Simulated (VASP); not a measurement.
# EuS (Fm-3m) in VASP: further runs, part 3 of 3

VASP 6.6.1.

## 4. Single point, PBE, collinear spin, ferromagnetic start

INCAR

```
SYSTEM = EuS
ALGO = Fast ; EDIFF = 1E-6
ENCUT = 520 ; GGA = PE
ISIF = 2 ; ISMEAR = 0
ISPIN = 2 ; LASPH = .True.
LCHARG = .True. ; LELF = .True.
LMAXMIX = 6 ; LORBIT = 11
LREAL = .False. ; LVHAR = .True.
LWAVE = .False. ; MAGMOM = 7 0
NELM = 120 ; PREC = Accurate
SIGMA = 0.024
```

KPOINTS

```
k-points
0
Gamma
  8 8 8
  0 0 0
```

POSCAR

```
EuS
1.0
    0.0000000000      2.9785000000      2.9785000000
    2.9785000000      0.0000000000      2.9785000000
    2.9785000000      2.9785000000      0.0000000000
Eu S
1 1
Direct
    0.0000000000      0.0000000000      0.0000000000
    0.5000000000      0.5000000000      0.5000000000
```

Started as:

```sh
$ cat potpaw_PBE.64/Eu/POTCAR potpaw_PBE.64/S/POTCAR > POTCAR
$ mpirun -np 1 vasp_std > vasp.out
```

Wall time 84 s (1 thread of Intel Xeon 6975P-C (Granite Rapids), shared host); peak memory 0.25 GiB.

The run converged. Its results:

```
Free energy                                           : -19.8974 eV
Pressure                                              : -2.7 GPa
Band gap on the k mesh                                : none (metal or under the smearing width)
Net moment                                            : 6.99 μB per cell
Site moments                                          : Eu +6.59; S -0.07 μB
Valence electrons inside the program's atomic spheres : Eu 14.75; S 3.75
```

Levels at points of the mesh, in eV from the Fermi level:
Spin up:
| k point | band 12 | band 13 | band 14 | band 15 | band 16 | band 17 | band 18 | band 19 |
| --- | --- | --- | --- | --- | --- | --- | --- | --- |
| (0.00, 0.00, 0.00) | -0.21 | 0.11 | 0.11 | 0.11 | 0.82 | 1.10 | 1.10 | 1.37 |
| (0.50, 0.00, 0.00) | -0.25 | -0.25 | -0.21 | -0.20 | 2.96 | 3.24 | 3.66 | 3.66 |
| (0.50, 0.50, 0.00) | -0.26 | -0.26 | -0.22 | -0.04 | -0.04 | 3.11 | 3.25 | 4.63 |
Spin down:
```csv
k point,band 5,band 6,band 7,band 8,band 9,band 10,band 11,band 12
"(0.00, 0.00, 0.00)",-13.45,-2.60,-2.60,-2.60,1.45,1.87,1.87,1.87
"(0.50, 0.00, 0.00)",-12.49,-5.11,-3.72,-3.72,2.89,4.06,4.13,4.13
"(0.50, 0.50, 0.00)",-13.11,-3.73,-2.95,-2.95,-0.12,3.95,3.97,4.30
```

Caveat: spin-orbit coupling is left out, which moves the levels of the heavy elements; a cell with one magnetic atom can't hold antiferromagnetic order, which such compounds often take; without U or exact exchange the f levels are misplaced, which can close gaps and shift moments and volumes. The state reached can hang on the start; a lower one may exist.

## 5. Single point, PBE, collinear spin, ferromagnetic start

INCAR

```
SYSTEM = EuS
ALGO     = Normal         ! electronic algorithm
EDIFF    = 1E-6           ! SCF threshold, eV
ENCUT    = 520            ! plane-wave cutoff, eV
GGA      = PE             ! functional
ISIF     = 2              ! what is computed and relaxed
ISMEAR   = 0              ! smearing method
ISPIN    = 2              ! spin polarisation
LASPH    = .True.         ! aspherical terms in the spheres
LCHARG   = .False.        ! write CHGCAR
LMAXMIX  = 6              ! l up to which the mixer works
LORBIT   = 11             ! projections on sites
LREAL    = .False.        ! projectors in reciprocal space
LWAVE    = .False.        ! write WAVECAR
MAGMOM   = 7 0            ! initial moments
NBANDS   = 22             ! bands
NELM     = 150            ! most SCF steps
PREC     = Accurate       ! precision mode
SIGMA    = 0.03           ! smearing width, eV
```

KPOINTS is that of step 4.

POSCAR is that of step 4.

Potentials or basis: VASP PAW PBE potentials, release 64 (Eu, S).

Started as:

```sh
$ cat potpaw_PBE.64/Eu/POTCAR potpaw_PBE.64/S/POTCAR > POTCAR
$ mpirun -np 1 vasp_std > vasp.out
```

OUTCAR:

```text
SYSTEM = EuS
   EDIFF = 1E-6
   ENCUT = 520
   GGA = PE
   ISIF = 2
   ISMEAR = 0
   ISPIN = 2
   LASPH = .True.
   LORBIT = 11
   LREAL = .False.
   NELM = 150
   PREC = Accurate

 ion  position               nearest neighbor table
   1  0.000  0.000  0.000-   2 2.98   2 2.98   2 2.98   2 2.98   2 2.98   2 2.98
   2  0.500  0.500  0.500-   1 2.98   1 2.98   1 2.98   1 2.98   1 2.98   1 2.98

  LATTYP: Found a face centered cubic cell.
 ALAT       =     5.9570000000

  Lattice vectors:

 A1 = (   0.0000000000,   2.9785000000,   2.9785000000)
 A2 = (   2.9785000000,   0.0000000000,   2.9785000000)
 A3 = (   2.9785000000,   2.9785000000,   0.0000000000)

Analysis of symmetry for initial positions (statically):
=====================================================================
 Subroutine PRICEL returns:
 Original cell was already a primitive cell.

 Routine SETGRP: Setting up the symmetry group for a
 face centered cubic supercell.

[... 801 lines left out ...]
      6       1.6704      1.00000
[... 589 lines left out ...]
     21      11.4670      0.00000
     22      12.2654      0.00000

 [... further k-points ...]

------------------------ aborting loop because EDIFF is reached ----------------------------------------

  FORCE on cell =-STRESS in cart. coord.  units (eV):
  Direction    XX          YY          ZZ          XY          YZ          ZX
  --------------------------------------------------------------------------------------
  -------------------------------------------------------------------------------------
  Total       -0.9223648     -0.9223648     -0.9223648      0.0000000      0.0000000     -0.0000000
  in kB      -27.9634344    -27.9634344    -27.9634344      0.0000000      0.0000000     -0.0000000
  external PRESSURE =     -27.9634344 kB  Pullay stress =       0.0000000 kB

 VOLUME and BASIS-vectors are now :
 -----------------------------------------------------------------------------
  energy-cutoff  :      520.00
  volume of cell :       52.85
      direct lattice vectors                 reciprocal lattice vectors
     0.000000000  2.978500000  2.978500000    -0.167869733  0.167869733  0.167869733
     2.978500000  0.000000000  2.978500000     0.167869733 -0.167869733  0.167869733
     2.978500000  2.978500000  0.000000000     0.167869733  0.167869733 -0.167869733

 POSITION                                       TOTAL-FORCE (eV/Angst)
 -----------------------------------------------------------------------------------
      0.00000      0.00000      0.00000         0.000000     -0.000000     -0.000000
      2.97850      2.97850      2.97850        -0.000000      0.000000      0.000000
 -----------------------------------------------------------------------------------
    total drift:                                0.000000     -0.000000     -0.000000

  FREE ENERGIE OF THE ION-ELECTRON SYSTEM (eV)
  ---------------------------------------------------
  free  energy   TOTEN  =       -19.8974795611 eV

  energy  without entropy=      -19.8971381502  energy(sigma->0) =      -19.89730886

 total charge

# of ion       s       p       d       f       tot
--------------------------------------------------
    1        2.027   5.757   0.304   6.658  14.747
    2        1.316   2.430   0.000   0.000   3.746
--------------------------------------------------
tot          3.343   8.188   0.304   6.658  18.493

 magnetization (x)

# of ion       s       p       d       f       tot
--------------------------------------------------
    1       -0.015  -0.114   0.093   6.628   6.592
    2       -0.007  -0.066   0.000   0.000  -0.073
--------------------------------------------------
tot         -0.022  -0.180   0.093   6.628   6.519
```

stdout:

```text
POSCAR found type information on POSCAR EuS
 POSCAR found :  2 types and       2 ions
 scaLAPACK will be used
 LDA part: xc-table for (Slater+PW92), standard interpolation
 POSCAR, INCAR and KPOINTS ok, starting setup
 FFT: planning ... GRIDC
 FFT: planning ... GRID_SOFT
 FFT: planning ... GRID
 WAVECAR not read
 entering main loop
```

Run time: 45 s. Hardware: 1 thread of Intel Xeon Platinum 8559C (Emerald Rapids), shared host; peak memory 0.24 GiB.

Results:

```
Free energy                                           : -19.8975 eV
Pressure                                              : -2.8 GPa
Band gap on the k mesh                                : none (metal or under the smearing width)
Net moment                                            : 6.99 μB per cell
Site moments                                          : Eu +6.59; S -0.07 μB
Valence electrons inside the program's atomic spheres : Eu 14.75; S 3.75
```

Caveat: spin-orbit coupling is left out, which moves the levels of the heavy elements; a cell with one magnetic atom can't hold antiferromagnetic order, which such compounds often take; without U or exact exchange the f levels are misplaced, which can close gaps and shift moments and volumes.

## 6. The runs side by side

```tsv
task	level	cell	cutoff (eV)	smearing	gap on the mesh (eV)	pressure (GPa)	moment (μB)	relaxed volume (Å³/atom)
relaxation of cell and atoms	revPBE+D3	relaxed	600	fermi-dirac 0.05 eV	none	0.0	6.97	24.36
relaxation of cell and atoms	revPBE+D3(BJ)	relaxed	600	fermi-dirac 0.05 eV	none	0.0	6.96	23.62
single point	PBE	as given	520	gaussian 0.024 eV	none	-2.7	6.99	-
single point	PBE	as given	520	gaussian 0.03 eV	none	-2.8	6.99	-
```

Alike in all rows: potentials or basis VASP PAW PBE potentials, release 64 (Eu, S); spin collinear, ferromagnetic start; k mesh 8 × 8 × 8.

Caveats: spin-orbit coupling is left out, which moves the levels of the heavy elements; a cell with one magnetic atom can't hold antiferromagnetic order, which such compounds often take; without U or exact exchange the f levels are misplaced, which can close gaps and shift moments and volumes; the PAW data sets were made with another functional, which shifts forces and pressure a little (some runs); pairwise dispersion overbinds metals, which lowers pressure and volume (some runs); the volume moved by -11 % from the deposited cell, more than functionals usually miss (some runs).

Absolute energies hang on the potentials; compare differences alone.

## 7. Comparison with measurements

Step 4. Measured gap of EuS: 1.72 eV (optical; 300 K; powder; “Crystal-field mediated electronic transitions of EuS up to 35 GPa”, 2022, pmc:8786971). This calculation gives 0.00 eV (-1.72 eV). So large a miss can be the level of theory's own, or it may mean another phase, state or a wrong row. Spin-orbit coupling on Eu is left out. The value is that of PBE on a finite k mesh, which can miss the band edges, without temperature or zero-point motion. Semilocal functionals fall short of measured gaps as a rule. The run's magnetic order (collinear spin, ferromagnetic start) needn't be the measured crystal's.

Step 5. A measured gap of EuS is 1.72 eV (optical; 300 K; powder; “Crystal-field mediated electronic transitions of EuS up to 35 GPa”, 2022, pmc:8786971); the calculated 0.00 eV misses it by -1.72 eV. So large a miss can be the level of theory's own, or it may mean another phase, state or a wrong row. Spin-orbit coupling on Eu is left out. The value is that of PBE on a finite k mesh, which can miss the band edges, without temperature or zero-point motion. Semilocal functionals fall short of measured gaps as a rule. The run's magnetic order (collinear spin, ferromagnetic start) needn't be the measured crystal's.
